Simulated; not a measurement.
## ThP under changes of volume

One of the cells (25.187 Å³/atom); the others are scaled copies at fixed shape and fractional positions:

```
Th P
1.0
     0.00000    2.93129    2.93129
     2.93129    0.00000    2.93129
     2.93129    2.93129    0.00000
Th P
1 1
Direct
  0.50000 0.50000 0.50000
  0.00000 0.00000 0.00000
```

* Program: an electronic-structure code
* Functional: PBE
* Potentials or basis: all-electron LAPW, scalar-relativistic
* Cutoff: 175 eV (chosen from the basis error)
* Basis error allowed: 0.0005 eV/atom
* k mesh: 8 × 8 × 8
* Occupations: fermi-dirac, width 0.05 eV
* Spin: no spin polarisation

| volume (Å³/atom) | energy over the lowest point (meV/atom) | pressure (GPa) |
| --- | --- | --- |
| 23.705 | 31.54 | 7.5 |
| 24.199 | ? | ? |
| 24.693 | 2.77 | 2.1 |
| 25.187 | 0.00 | -0.2 |
| 25.681 | 3.97 | -2.3 |
| 26.175 | 14.00 | -4.2 |

Problem. What does the run at 24.199 Å³/atom give?

Solution. Energy over the lowest point 13.02 meV/atom; pressure 4.6 GPa.

Worked out: A Birch-Murnaghan fit of order 3 (a polynomial in V^(-2/3)) to the other rows has its minimum at 25.13 Å³/atom with B0 = V·E''(V) = 112 GPa and B' = 4.3. It gives 13.01 meV/atom at 24.199 Å³/atom, against the run's 13.02, and -dE/dV = 4.6 GPa, against 4.6.

Energies are extrapolated to zero smearing.

Timing: 6 timed runs behind this (PBE single point; inputs of 2 atoms) needed 4.3 to 4.4 s of wall time each (median 4.4 s), on 2 threads of Arm Neoverse V2. Launch command: `dft run input.yaml --threads 2 --pin off --max-ram 6144MiB --backend cpu --events-out ev --progress --plain --runs-dir out`. The hosts were shared, and the program was a development build.
